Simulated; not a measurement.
CaZn2Sb2 (P-3m1) under strain

A 5-atom cell of CaZn2Sb2 started from a crystallographic database, relaxed with r2SCAN in a PAW code. Space group P-3m1 (No. 164), trigonal; a = 4.441 Å, c = 7.460 Å in the conventional setting, 25.48 Å³ an atom. Ca has 6 Sb at 3.21 Å; Zn has 4 Sb at 2.69–2.79 Å; Sb has 4 Zn at 2.69–2.79 Å and 3 Ca at 3.21 Å.

The axes x, y and z are those of this cell:
```
CELL_PARAMETERS angstrom
4.44101 0.00000 0.00000
-2.22050 3.84602 0.00000
0.00000 0.00000 7.45970
ATOMIC_POSITIONS crystal
Ca 0.00000 0.00000 0.00000
Zn 0.33333 0.66667 0.63209
Zn 0.66667 0.33333 0.36791
Sb 0.33333 0.66667 0.25856
Sb 0.66667 0.33333 0.74144
```

Unstrained: HSE06 gives a direct gap of 0.476 eV at Γ. Meshes: HSE06 6×6×2. Strains are changes of length per length. After each strain the atoms were relaxed again with r2SCAN within the symmetry that the strain leaves, so tilts or polar shifts that break it weren't tested; points keep the names that they have in the unstrained zone. Calculated for a static, non-magnetic cell.

Changes of the least gap in eV (an overlap counts as a negative gap):
```
                  strain  volume change (%)  space group   HSE06
uniaxial +2.95 % along x               +3.0         C2/m  -0.129
uniaxial -2.68 % along y               -2.7         C2/m  -0.146
```

Uniaxial +2.95 % along x, other directions held. HSE06: the gap goes from 0.476 to 0.347 eV (-0.129 eV); with HSE06 the top three valence levels at Γ, grouped 2+1 from the top over 66 meV, become 1+1+1 over 146 meV.

Uniaxial -2.68 % along y, other directions held. HSE06: the gap goes from 0.476 to 0.330 eV (-0.146 eV); it turns from direct (Γ) to indirect (Γ → M [(0, 1/2, 0)]); the M points, equivalent before, split by 308 meV, and the conduction bottom lies at those like (0, 1/2, 0); with HSE06 the top three valence levels at Γ, grouped 2+1 from the top over 66 meV, become 1+1+1 over 269 meV.

No spin-orbit coupling is included; it can move band edges with weight on the heavy atoms by tenths of an eV.

The meshes of the hybrids are coarse, so their gaps aren't converged to the digits shown.

The splittings at Γ are without spin-orbit coupling, which regroups them where it is of like size or larger.

Cost: 3 timed runs behind this (HSE06 single point; inputs of 5 atoms) took 4.4 to 7.1 min of wall time each, on 4 threads of Intel Xeon at 2.5 GHz (Skylake/Cascade Lake). Launch command: `dft run input.yaml --threads 4 --pin off --max-ram 4608MiB --backend cpu --events-out ev --progress --plain --runs-dir out`. The hosts were shared, so the times are rough. The program was a development build.
